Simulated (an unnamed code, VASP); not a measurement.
## TaC: VASP beside the unnamed code

```
Ta C
1.0
     0.00000    2.11565    2.22700
     2.11565    0.00000    2.22700
     2.11565    2.11565    0.00000
Ta C
1 1
Direct
  0.00000 0.00000 0.00000
  0.50000 0.50000 0.50000
```

Change from the starting cell: strain -0.050 along x and y, +0.000 along z, atoms carried along.

Alike in both runs: task single point; functional PBE; k mesh 18 × 18 × 18; occupations gaussian, width 0.15 eV; no spin polarisation.

|  | VASP | unnamed code |
| --- | --- | --- |
| version | VASP 6.6.1 | unnamed code |
| potentials or method | VASP PAW PBE potentials, release 64 (Ta_pv, C) | scalar-relativistic, plane waves, PAW |
| plane-wave cutoff (eV) | 520 | 420 |
| valence electrons in the cell | 15 | 17 |

The unnamed code gave:

| Property | Result |
| --- | --- |
| gap on the k mesh at the Fermi level (eV) | none |
| pressure (GPa) | 50.8 |
| largest component of the traceless stress (GPa) | 31.19 |

Q: Estimate VASP's values.

A: gap on the k mesh at the Fermi level (eV): none; pressure (GPa): 52.0; largest component of the traceless stress (GPa): 31.39.

A gap of «none» marks a metal or a gap that the smearing closes. The two sets of potentials don't hold the same shells in valence.

Caveats: so large a pressure means that the cell lies far from this level's equilibrium, or that cutoff or potentials fall short (VASP). The runs have no spin-orbit coupling, so splittings on Ta are missing.
